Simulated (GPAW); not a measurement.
The system is GeSe2.

```
Se Ge
1.0
    -2.96832    2.96832    4.78565
     2.96832   -2.96832    4.78565
     2.96832    2.96832   -4.78565
Se Ge
4 2
Direct
  0.11296 0.12500 0.48796
  0.87500 0.36296 0.98796
  0.37500 0.88704 0.01204
  0.63704 0.62500 0.51204
  0.00000 0.00000 0.00000
  0.75000 0.25000 0.50000
```

The cell comes from a database or a generator and needn't be the stable form of this composition.

Base run:

- Program: GPAW 26.7.0
- Functional: LDA
- Potentials or basis: the program's PAW data sets (release 1.2.1) made for this functional
- Cutoff: 600 eV
- Basis: pw
- k mesh: 5 × 5 × 5
- Occupations: fermi-dirac, width 0.05 eV
- Spin: no spin polarisation

Its results: band gap on the k mesh 1.58 eV, indirect (least direct gap 1.61 eV); pressure -1.7 GPa; largest force 0.006 eV/Å.

Task: The run is repeated on the same cell with these changes: functional from LDA to PBEsol; potentials or basis from the program's PAW data sets (release 1.2.1) made for this functional to PAW data sets generated in the run's folder for this functional. What comes out?

Result: Band gap on the k mesh 1.66 eV, indirect (least direct gap 1.74 eV); pressure -0.1 GPa; largest force 0.142 eV/Å.

A k mesh can miss the band edges.

Wall times with 6 atoms in the input: PBEsol band structure, 4.1 min; LDA band structure, 5.4 min. They ran on one thread of Intel Xeon at 2.7 GHz. This isn't a like-for-like benchmark. The hosts were shared with other jobs.
